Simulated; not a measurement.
## Calculated electric field gradients for BaFe₂S₃

The cell is an entry of the Crystallography Open Database (COD), its atoms then relaxed with PBE in this cell.

```xyz
12
Lattice="4.3918 -5.6095 0.0000 4.3918 5.6095 0.0000 0.0000 0.0000 5.2860" Properties=species:S:1:pos:R:3 pbc="T T T"
Ba    4.3918    2.0792    1.3215
Ba    4.3918   -2.0792    3.9645
Fe    7.5093    0.0000    0.0000
Fe    1.2742    0.0000    2.6430
Fe    1.2742    0.0000    0.0000
Fe    7.5093    0.0000    2.6430
S     6.2508   -1.1949    1.3215
S     2.5327    1.1949    3.9645
S     6.2508    1.1949    3.9645
S     2.5327   -1.1949    1.3215
S     4.3918   -4.4350    1.3215
S     4.3918    4.4350    3.9645
```

Atom numbers follow the list; atoms alike are taken as one site, whose name carries the number of the first.

Method: Kohn–Sham DFT, PBE+U (U = 4.0 eV on Fe d), plane waves and PAW, scalar-relativistic, collinear spin, 420 eV cutoff, Γ-centred 7×7×9 k-points, Fermi–Dirac smearing 0.05 eV. Start moments as typed (μB): 0 0 4 -4 4 -4 0 0 0 0 0 0 by atom.

C_Q = eQV_zz/h, which is 24.18 MHz for Q = 1 b and V_zz = 10²¹ V/m²; η = (V_xx − V_yy)/V_zz. ν_Q = 3|C_Q|/[2I(2I − 1)].

135Ba: I = 3/2, Q = 153.0 mb; S-33: I = 3/2, Q = -69.40 mb. Q values from Pyykkö, Mol. Phys. 116, 1328 (2018).

Q: Give the quadrupolar parameters of the distinct sites.

A: 

```
site  atoms (order as listed)                first shell  C_Q (MHz)     η  ν_Q (MHz)
  Ba                     1, 2        10 S at 3.35–3.77 Å       12.3  0.69       6.13
  S7              7, 8, 9, 10  2 Fe at 2.18 Å, angle 75°       3.40  0.37       1.70
 S11                   11, 12             4 Fe at 2.18 Å      -5.38  0.11       2.69
```

At S7 V_zz stands upright on the plane of its two bonds (within 1°).

Fe has no stable isotope with a ground-state quadrupole moment in the table, so these sites are left out.

At this cell the PBE+U pressure is 12 GPa, so with PBE+U the cell would grow if it were relaxed. The entry's cell may itself be off. The largest force is 3.4 eV/Å, so the atoms aren't at the calculated equilibrium and relaxing them would move these values. Without spin–orbit coupling (the program notes it for Ba) the gradients can shift by some per cent, and by up to a factor of two, as the program warns. The magnetic order is the one that the run reached from its start moments, not necessarily the measured one.

Time and hardware: the run behind this (12 atoms in its input) took 4 min (wall time) on 4 threads of Intel Xeon 6975P-C (Granite Rapids), with a peak memory of 4.8 GiB. Command: `dft run input.yaml --threads 4 --pin off --max-ram 8192MiB --backend cpu --events-out ev --progress --plain --runs-dir out`. The host was shared, so the time is rough. The program was a development build.
